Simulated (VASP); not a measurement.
The system is ScGa3.

```
Ga Sc
1.0
     4.09500    0.00000    0.00000
     0.00000    4.09500    0.00000
     0.00000    0.00000    4.09500
Ga Sc
3 1
Direct
  0.50000 0.50000 0.00000
  0.50000 0.00000 0.50000
  0.00000 0.50000 0.50000
  0.00000 0.00000 0.00000
```

| Property | Result |
| --- | --- |
| Program | VASP 6.6.1 |
| Task | relaxation of cell and atoms |
| Functional | PBE |
| Dispersion | D4 |
| Potentials or basis | VASP PAW PBE potentials, release 64 (Ga_d, Sc_sv) |
| Cutoff | 600 eV |
| k mesh | 7 × 7 × 7 |
| Occupations | fermi-dirac, width 0.05 eV |
| Spin | no spin polarisation |

At the start: pressure -2.7 GPa; volume 17.17 Å³/atom.

Problem. How do energy, volume and symmetry change on relaxing?

Solution. Over 3 steps the energy falls by 5.5 meV/atom and the volume is 16.53 Å³/atom (-3.7 %); space group Pm-3m (No. 221, to 0.05 Å).

Step by step:
```
step  energy change (eV)  largest force (eV/Å)  pressure (GPa)  volume (Å³)
   1              0.0000                0.0000           -2.66        68.67
   2             -0.0219                0.0000            0.29        65.87
   3             -0.0222                0.0000            0.00        66.11
```

Final structure:
```
Ga Sc
1.0
     4.04357    0.00000    0.00000
     0.00000    4.04357    0.00000
     0.00000    0.00000    4.04357
Ga Sc
3 1
Direct
  0.50000 0.50000 0.00000
  0.50000 0.00000 0.50000
  0.00000 0.50000 0.50000
  0.00000 0.00000 0.00000
```

Caveat: pairwise dispersion overbinds metals, which lowers pressure and volume.

The PBE+D4 cell relaxation behind this (4 atoms in its input) needed 1.8 min of wall time on one MPI rank of Intel Xeon Platinum 8488C (Sapphire Rapids). Command: `mpirun -np 1 vasp_std > vasp.out`. The host was shared with other jobs.
